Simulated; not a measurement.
**LiBr (Fm-3m), tetragonal deformation path**

The calculation used an electronic-structure code, DFT LDA, scalar-relativistic, plane waves, PAW. The runs took a 420 eV cutoff, a Γ-centred 8×8×8 mesh and Gaussian smearing (0.05 eV). No spin polarisation. Energies are free energies at this smearing, counted from the undisturbed cell; pressure is positive in compression.

The starting cell (as given, not relaxed at this level; it stands at -2.7 GPa):

```
Li Br
1.0
     0.00000    2.74450    2.74450
     2.74450    0.00000    2.74450
     2.74450    2.74450    0.00000
Li Br
1 1
Direct
  0.00000 0.00000 0.00000
  0.50000 0.50000 0.50000
```

At fixed volume and fractional coordinates, lengths along (0.000, 0.000, 1.000) are scaled against those across it; ρ is that ratio over its starting value.

```csv
ρ,ΔE (meV/atom)
0.650,414.2
0.707,221.5
0.780,91.5
0.850,32.8
0.920,7.5
0.960,1.7
1.000,0.0
1.050,2.2
1.100,8.0
1.200,28.5
1.300,60.0
1.414,110.3
1.500,159.3
```

(1) Predict the pressure (GPa) at each point.

## Answers

(1)
```csv
ρ,pressure (GPa)
0.650,9.7
0.707,4.9
0.780,1.0
0.850,-1.2
0.920,-2.3
0.960,-2.6
1.000,-2.7
1.050,-2.5
1.100,-2.2
1.200,-1.1
1.300,0.5
1.414,2.8
1.500,4.8
```

Timing: 13 of the runs behind this (LDA single point; inputs of 2 atoms) took 1.2 to 2.1 s of wall time each (median 2 s), on one thread (processor not recorded). Launch command: `dft run input.yaml --threads 1 --pin off --max-ram 1228MiB --backend cpu --events-out ev --progress --plain --runs-dir out`. The program was a development build.
